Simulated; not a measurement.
# AgO under changes of volume

One of the cells (13.333 Å³/atom); the others are scaled copies at fixed shape and fractional positions:

```xyz
4
Lattice="2.9260 -1.7390 0.0000 2.9260 1.7390 0.0000 -1.6524 0.0000 5.2407" Properties=species:S:1:pos:R:3 pbc="T T T"
Ag    0.6368   -0.8695    2.6203
Ag    1.4630    0.8695    0.0000
O     1.6867    1.4468    3.9305
O     2.5129   -1.4468    1.3102
```

```yaml
Program: an electronic-structure code
Functional: PBE
Potentials_or_basis: built-in PAW
Cutoff: "420 eV (not typed: the program's choice for these potentials)"
k_mesh: 9 × 9 × 5
Occupations: fermi-dirac, width 0.05 eV
Spin: no spin polarisation
```

```csv
volume (Å³/atom),energy over the lowest point (meV/atom),pressure (GPa),largest force (eV/Å)
12.533,53.59,14.7,1.189
12.800,32.36,10.9,1.015
13.066,17.03,7.6,0.854
13.333,6.91,4.7,0.706
13.600,1.38,2.1,0.570
13.866,0.00,-0.3,0.444
14.133,?,?,?
```

Q: What does the run at 14.133 Å³/atom give?

A: Energy over the lowest point 2.23 meV/atom; pressure -2.3 GPa; largest force 0.328 eV/Å.

Worked out: A Birch-Murnaghan fit of order 3 (a polynomial in V^(-2/3)) to the other rows has its minimum at 13.83 Å³/atom with B0 = V·E''(V) = 116 GPa and B' = 5.1 at fixed shape and positions, which overstates the stiffness. It gives 2.26 meV/atom at 14.133 Å³/atom, against the run's 2.23, and -dE/dV = -2.4 GPa, against -2.3.

Energies are extrapolated to zero smearing.

Caveats: forces of over 1 eV/Å show positions far from the minimum, so gaps and moduli don't describe the material at rest (some runs).

Time and hardware: 7 timed runs behind this (PBE single point; inputs of 4 atoms) needed 4.1 to 7 s of wall time each (median 5.5 s), on 2 threads of Intel Xeon at 2.7 GHz. Launch command: `dft run input.yaml --threads 2 --pin off --max-ram 5120MiB --backend cpu --events-out ev --progress --plain --runs-dir out`. The hosts were shared, and the program was a development build.
